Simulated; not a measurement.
# Ni (P6_3/mmc): a series of runs

The runs below take Ni through single point, with PBEsol.

Everything below comes from runs of the program. Logs are shortened: lines on timing, memory, paths and dates and some standing lists are left out, and cuts for length are marked.

**1. The crystal as given**

Symmetry: P6_3/mmc, No. 194, hexagonal system. Conventional cell: a = 2.448 Å, b = 2.448 Å, c = 4.073 Å, α = 90.00°, β = 90.00°, γ = 120.00°. Ni (site symmetry -6m2) is surrounded by 12 Ni at 2.45 to 2.48 Å.

This isn't the form of Ni at room conditions, which is fcc.

**2. Single point, PBEsol**

File input.yaml:

```yaml
crystal:
  lattice:
    - [2.4480228978, 0.0, 0.0]
    - [-1.2240114489, 2.1200500186, 0.0]
    - [0.0, 0.0, 4.07280757]
  atoms:
    - { symbol: Ni, position: [0.6666666667, 0.3333333333, 0.75] }
    - { symbol: Ni, position: [0.3333333333, 0.6666666667, 0.25] }
hamiltonian:
  xc: pbesol
  pseudopotentials: { kind: paw }
kpoints:
  mp_grid: { grid: [12, 12, 7] }
scf:
  occupations: { method: fermi_dirac, width: 0.05 }
output:
  forces: true
  stress: true
  eigenvalues: true
  write_density: true
  write_potential: true
  elf: true
  volumetric_format: npy
```

Potentials or basis: built-in PAW.

Run with:

```
$ dft run input.yaml --threads 2 --pin off --max-ram 5632MiB --backend cpu --events-out ev --progress --plain --runs-dir out
```

Standard output:

```text
Warning: RAYON_NUM_THREADS=2 ignored (pool sized by the plan → 2); use --threads N
Engine: dft, aarch64-unknown-linux-gnu
Pseudopotentials: kind: paw
Pseudopotential: Ni, paw, valence charge 18, recommended cutoff 420 eV (normal), Ni.paw
Functional definition: PBEsol
  exchange = pbesol_x
  correlation = pbesol_c
Crystal: 2 atoms, lattice volume = 21.138 Å³
Basis set: ecut = 420 eV, 391 PW (Γ), exchange–correlation on 36×36×60 points (8 copies of the dense FFT grid, shifted against one another)
Bands: 22, of which v1, the nominal top of the filled ones, is band 18 counted from 1 (17 counted from 0)
Symmetry: 24 space group operations
Space group: P63/mmc (ITA 194), of the structure as read, at distance tolerance 2.8e-5 Å
k-points: 76 of 1008
Non-local potential: Ni, projectors of the file, l = 0: 3, l = 1: 2, l = 2: 3, l = 3: 1
PAW form: soft (Blöchl's): semilocal exchange-correlation on the pseudo side does not see the compensation charge
PAW frozen core: Ni, regenerated for the run's functional, and the local potential with it (the file was generated under x = pbe(κ = 0.804, μ = 0.2195149727645171), c = pbe(β = 0.06672455060314922))
PAW one-centre angular grid: Ni, 590 points (default); XC on 64 Gauss nodes
Initial density: superposition of atomic densities (neutral atoms: chi_scale 0, normalization atom), corrected by the library's trained network
Initial wavefunctions: pseudopotential atomic-orbital guess
Functional: x = pbesol(κ = 0.804, μ = 0.12345679012345678), c = pbesol(β = 0.046)
SCF iter   1: F=—  HF=-11609.823973 eV  |F-HF|=—  |Δ(HF+E_count)|=         —  Δρ=2.82e-2  dr2=8.43e-2  ethr=1.77e-3  ⟨swp⟩=5.1  Hψ=6256  notcnv=0
preconditioner: auto → none  [metal: Δε(μ)=0.004 eV  Ē_g=8.607 eV  σ=0.050 eV  W_gap=0.02  n_scr=8 (ndim 8)  ℏωp=36.1 eV  f_vac=0.000  D(μ)=8.08/eV (n_scr^D=208)  sad-step TF]
SCF iter   2: F=—  HF=-11609.810259 eV  |F-HF|=—  |Δ(HF+E_count)|=   1.37e-2  Δρ=1.07e-2  dr2=1.37e-2  ethr=2.34e-4  ⟨swp⟩=2.0  Hψ=2625  notcnv=0
SCF iter   3: F=—  HF=-11609.807990 eV  |F-HF|=—  |Δ(HF+E_count)|=   2.27e-3  Δρ=1.95e-3  dr2=2.40e-4  ethr=3.82e-5  ⟨swp⟩=2.2  Hψ=2705  notcnv=0
SCF iter   4: F=—  HF=-11609.807912 eV  |F-HF|=—  |Δ(HF+E_count)|=   7.83e-5  Δρ=1.16e-3  dr2=5.60e-5  ethr=6.66e-7  ⟨swp⟩=2.6  Hψ=2907  notcnv=0
SCF iter   5: F=—  HF=-11609.807891 eV  |F-HF|=—  |Δ(HF+E_count)|=   2.08e-5  Δρ=8.10e-5  dr2=1.85e-7  ethr=1.55e-7  ⟨swp⟩=1.0  Hψ=1674  notcnv=0
SCF iter   6: F=-11609.807892 eV  HF=-11609.807892 eV  |F-HF|=2.60e-9  |Δ(HF+E_count)|=   8.25e-7  Δρ=8.53e-6  dr2=5.96e-9  ethr=2.78e-10  ⟨swp⟩=9.8  Hψ=13077  notcnv=0
SCF 1 converged in 6 iterations: F = -11609.807892 eV  dr2 = 5.96e-9
  Residual-converged pass: ⟨swp⟩=1.0  Hψ=1978  notcnv=0  max |occ|·‖R‖ = 7.1e-9 eV (tolerance 1.0e-8 eV)  dr2=5.96e-9  dr2_onsite=2.12e-9  max |Δocc| = 7.5e-11
SCF converged after 6 iterations
Free energy (F): -11609.807892 eV
Harris-Foulkes:  -11609.807892 eV  (|F-HF|=2.60e-9)
Internal energy: -11609.743875 eV  (E = F + TS)
E sigma→0 (E₀):  -11609.775884 eV
Entropy (-TS):   -0.064017 eV (-32.008 meV/atom)
Fermi energy:    18.488908 eV
--- Per-component energies (eV) ---
  E_band       = -548.796016
  E_kinetic    = 566.162353
  E_local      = -6778.487612  (includes V_loc(G=0)·N_el)
  E_nonlocal   = 1272.779097
  E_hartree    = 2827.830733
  E_xc         = -169.348062
  E_vxc        = -219.180367  (∫ρ·V_xc dr)
  E_paw        = -3189.202176  (= ΣΔE_a)
  E_vpaw       = -1045.724318  (= ΣTr[D̂ρ^β])
  E_aug_tail   = 0.000972  (compensation charges beyond the density's cutoff)
  E_ewald      = -6139.873759
  E_core_change = 0.394578  (= ΣΔE_core)
  E_smearing   = -0.064017  (= −TS)
  E_closure    = -0.000000  (closes the sum)
  Σ components = -11609.807892   (vs F -11609.807892, Δ=0.00e0)
--- Forces (eV/Å), atoms counted from 1 ---
  atom   1  Ni     0.00000000    -0.00000000     0.00000000
  atom   2  Ni    -0.00000000     0.00000000     0.00000000
  max |Σ_I F_I| component: 9.25e-18 eV/Å
--- Stress (GPa, compression-positive) ---
       -3.749646       0.000000       0.000000
        0.000000      -3.749646       0.000000
        0.000000       0.000000      -5.385036
  P = ⅓ Tr σ = -4.2948 GPa (-42.948 kbar)
--- Band table (eV; the first three rows and the last of 76) ---
  k-point 0: bands = ["-84.2882", "-84.2519", "-44.8901", "-44.7331", "-44.7331", "-44.7009", "-44.7009", "-44.6521", "9.2844", "13.7798", "16.4507", "16.5898", "16.5898", "16.8676", "16.8676", "17.3902", "17.3902", "17.9698", "18.3586", "18.3586", "24.4188", "41.4427"]
  k-point 1: bands = ["-84.2864", "-84.2537", "-44.8784", "-44.7315", "-44.7315", "-44.7025", "-44.7025", "-44.6640", "9.4831", "13.6445", "16.4019", "16.5587", "16.5587", "16.8245", "16.8245", "17.3601", "17.4848", "17.4848", "18.3424", "18.3424", "25.5291", "41.2119"]
  k-point 2: bands = ["-84.2814", "-84.2587", "-44.8457", "-44.7271", "-44.7271", "-44.7070", "-44.7070", "-44.6974", "10.0647", "13.0999", "16.2757", "16.4758", "16.5191", "16.5191", "16.7199", "16.7199", "17.7017", "17.7017", "18.2794", "18.2794", "28.0390", "38.1643"]
  k-point 75: bands = ["-84.2379", "-84.2379", "-44.8878", "-44.8878", "-44.8667", "-44.8518", "-44.7133", "-44.7133", "15.3045", "15.3215", "15.3215", "15.3935", "16.0755", "16.0755", "17.1636", "17.3851", "18.3864", "18.3864", "24.3504", "24.3504", "25.3468", "26.6352"]
```

rho_z.tsv:

```text
# z_ang	rho[e/angstrom^3]
# format = dft-planar-average/11
# lattice	2.448022898	0.000000000	0.000000000
# lattice	-1.224011449	2.120050019	0.000000000
# lattice	0.000000000	0.000000000	4.072807570
# sites	2
# site	28	1.224011449	0.706683340	3.054605678
# site	28	0.000000000	1.413366679	1.018201893
0.000000	2.977720e-1
0.135760	3.186384e-1
0.271521	4.069160e-1
0.407281	6.375813e-1
0.543041	1.150294e0
0.678801	2.114343e0
[... 22 lines left out ...]
3.801287	4.069160e-1
3.937047	3.186384e-1
```

v_z.tsv:

```text
# z_ang	v_es[eV]	v_tot[eV]
# format = dft-planar-average/11
# xc	pbesol
# density_cutoff_ev	1680
# datasets	Ni=:simpson_from_first_knot:soft:shift=-1124341
# lattice	2.448022898	0.000000000	0.000000000
# lattice	-1.224011449	2.120050019	0.000000000
# lattice	0.000000000	0.000000000	4.072807570
# sites	2
# site	28	1.224011449	0.706683340	3.054605678
# site	28	0.000000000	1.413366679	1.018201893
0.000000	1.843823e1	7.571874e0
0.135760	1.772638e1	6.698069e0
0.271521	1.532188e1	3.801461e0
0.407281	1.140668e1	-8.743442e-1
0.543041	6.796893e0	-6.350201e0
0.678801	2.425542e0	-1.153210e1
[... 22 lines left out ...]
3.801287	1.532188e1	3.801461e0
3.937047	1.772638e1	6.698069e0
```

Run time: 1.5 s. Hardware: 2 threads of Arm Neoverse V2, shared host; peak memory 0.3 GiB.

What came out:

```
Free energy            : -11609.8079 eV
Pressure               : -4.3 GPa
Band gap on the k mesh : none (metal or under the smearing width)
```

Caveat: the run has no spin polarisation; the PAW data sets come from PBE, with cores solved anew for the run's functional, which leaves a small shift of forces and pressure. Spin polarisation is off, so any magnetic state and its effect on volume and gap are missing.

**3. Single point, PBEsol, collinear spin, ferromagnetic start**

input.yaml, as its differences from that of step 2:

```diff
@@ -6,4 +6,4 @@
   atoms:
-    - { symbol: Ni, position: [0.6666666667, 0.3333333333, 0.75] }
-    - { symbol: Ni, position: [0.3333333333, 0.6666666667, 0.25] }
+    - { symbol: Ni, position: [0.6666666667, 0.3333333333, 0.75], spin: 1.0 }
+    - { symbol: Ni, position: [0.3333333333, 0.6666666667, 0.25], spin: 1.0 }
 hamiltonian:
@@ -11,2 +11,4 @@
   pseudopotentials: { kind: paw }
+magnetization:
+  spin_polarized: true
 kpoints:
```

Potentials or basis: built-in PAW.

Run with:

```
$ dft run input.yaml --threads 2 --pin off --max-ram 5632MiB --backend cpu --events-out ev --progress --plain --runs-dir out
```

Run time: 4.3 s. Hardware: 2 threads of Arm Neoverse V2, shared host; peak memory 0.35 GiB.

It converged, with:

| Property | Result |
| --- | --- |
| Free energy | -11609.9010 eV |
| Pressure | -3.0 GPa |
| Band gap on the k mesh | none (metal or under the smearing width) |
| Net moment | 1.30 μB per cell |
| Absolute moment | 1.46 μB per cell |
| Site moments | Ni +0.69 μB |

Stress tensor (GPa, compression positive):
```
-1.69  0.00  0.00
 0.00 -1.69  0.00
 0.00  0.00 -5.70
```

Levels at points of the mesh, in eV from the Fermi level:
Spin up:
| k point | band 15 | band 16 | band 17 | band 18 | band 19 | band 20 | band 21 | band 22 | band 23 |
| --- | --- | --- | --- | --- | --- | --- | --- | --- | --- |
| (0.00, 0.00, 0.00) | -2.20 | -1.68 | -1.68 | -0.74 | -0.74 | -0.71 | 5.49 | 22.80 | 25.05 |
| (0.00, -0.50, 0.00) | -2.19 | -0.61 | -0.57 | -0.49 | 1.15 | 3.09 | 9.29 | 9.83 | 12.41 |
Spin down:
```
            k point  band 16  band 17  band 18  band 19  band 20  band 21
 (0.00, 0.00, 0.00)    -0.99    -0.99    -0.74     0.00     0.00     5.94
(0.00, -0.50, 0.00)     0.18     0.19     0.32     1.66     3.49     9.43
```

Caveat: the PAW data sets come from PBE, with cores solved anew for the run's functional, which leaves a small shift of forces and pressure.
